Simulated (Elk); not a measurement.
Density of states of SrTe

```
Sr Te
1.0
     4.08792    0.00000    0.00000
     0.00000    4.08792    0.00000
     0.00000    0.00000    4.08792
Sr Te
1 1
Direct
  0.00000 0.00000 0.00000
  0.50000 0.50000 0.50000
```

Structure from Materials Project entry mp-10653 (possibly hypothetical), not relaxed further.

No spin–orbit coupling, which matters for the heavy atoms here.

Method: Elk 11.2.3 with local patches, DFT, TB-mBJ exchange potential with LDA correlation, all-electron APW+lo, Dirac cores, scalar-relativistic bands.

Settings: a Γ-centred 6×6×6 k mesh, Fermi–Dirac smearing of 0.0272 eV, R·Kmax = 8 on the mean sphere radius, lmax = 10, no spin polarisation; local orbitals for empty d or f shells were added to the species files; no run of a second program bears this one out, and levels, gaps and moments can depend on Elk's basis and start.

Problem. Which of the resolved shells contributes most in the top eV of the valence band?

Solution. Te p, with 52 % of all states there; Sr d follows with 4 %.

Problem. Tabulate the density of states.

Solution. States per eV and cell, averaged over 0.4 eV, from -4.0 to 3.9 eV, with energies (bin centres) from the valence-band top; empty bins are left out. The partial columns, the largest 5 alone, are parts inside the muffin-tin spheres by angular momentum, or the part between the spheres (interstitial), summed over atoms of an element.
```
E (eV)  total  interstitial  Te p  Sr d  Te d  Sr p
  -3.9   0.08          0.05  0.03  0.00  0.00  0.00
  -3.5   0.60          0.35  0.21  0.01  0.00  0.01
  -3.2   2.27          1.28  0.87  0.04  0.00  0.03
  -2.8   2.65          1.45  1.05  0.07  0.00  0.03
  -2.4   1.81          0.95  0.75  0.05  0.00  0.03
  -2.0   1.46          0.74  0.63  0.04  0.00  0.02
  -1.6   1.85          0.89  0.84  0.06  0.01  0.02
  -1.2   2.04          0.94  0.99  0.06  0.01  0.02
  -0.8   2.03          0.88  1.05  0.07  0.00  0.01
  -0.5   0.72          0.30  0.39  0.03  0.00  0.00
  -0.1   0.06          0.02  0.03  0.00  0.00  0.00
   1.5   0.09          0.06  0.00  0.02  0.00  0.00
   1.8   0.54          0.35  0.01  0.13  0.02  0.00
   2.2   1.81          1.11  0.03  0.54  0.06  0.02
   2.6   2.44          1.46  0.04  0.78  0.08  0.03
   3.0   0.91          0.53  0.02  0.28  0.04  0.01
   3.4   3.96          2.16  0.04  1.37  0.19  0.07
   3.8   3.91          2.05  0.04  1.40  0.16  0.06
```

Timing: a run of the Elk calculation behind this (2 atoms in its input) took 52 s of wall time on one thread of Arm Neoverse V1. Launch command: `OMP_NUM_THREADS=1 elk`. The host was shared, so the time is rough.
